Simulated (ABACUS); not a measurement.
**MgSe in ABACUS: the effect of functional**

The system is MgSe.

```
Se Mg
1.0
     0.00000    2.94900    2.94900
     2.94900    0.00000    2.94900
     2.94900    2.94900    0.00000
Se Mg
1 1
Direct
  0.75000 0.75000 0.75000
  0.00000 0.00000 0.00000
```

The cell comes from a database or a generator and needn't be the stable form of this composition.

The cell isn't the ideal one: volume scaled by 0.98.

Alike in all runs:

| Item | Value |
| --- | --- |
| Program | ABACUS 3.10.1 |
| Task | equation of state |
| Potentials or basis | SG15 ONCV 1.2 PBE |
| Cutoff | 1184 eV |
| Density cutoff | 4735 eV |
| Basis | plane waves |
| k mesh | 6 × 6 × 6 |
| Occupations | fermi-dirac, width 0.05 eV |
| Spin | no spin polarisation |

```csv
functional,gap on the mesh (eV),pressure (GPa)
LDA,?,?
PBEsol,2.56,1.6
TPSS,2.97,2.5
SCAN,3.35,1.5
```

**Question.** What does the run with functional LDA give?

**Answer.** gap on the mesh 2.43 eV; pressure 0.1 GPa.

Caveats: the potentials were made for another functional, which shifts forces and pressure.

A k mesh can miss the band edges.

Wall times with 2 atoms in the input: LDA equation of state, 9.3 s; PBEsol equation of state, 11 s; SCAN equation of state, 33 s; TPSS equation of state, 37 s. They ran on 4 MPI ranks of Intel Xeon Platinum 8375C (Ice Lake). The times give a sense of scale, and aren't a controlled comparison. The hosts were shared with other jobs, which can slow a run.
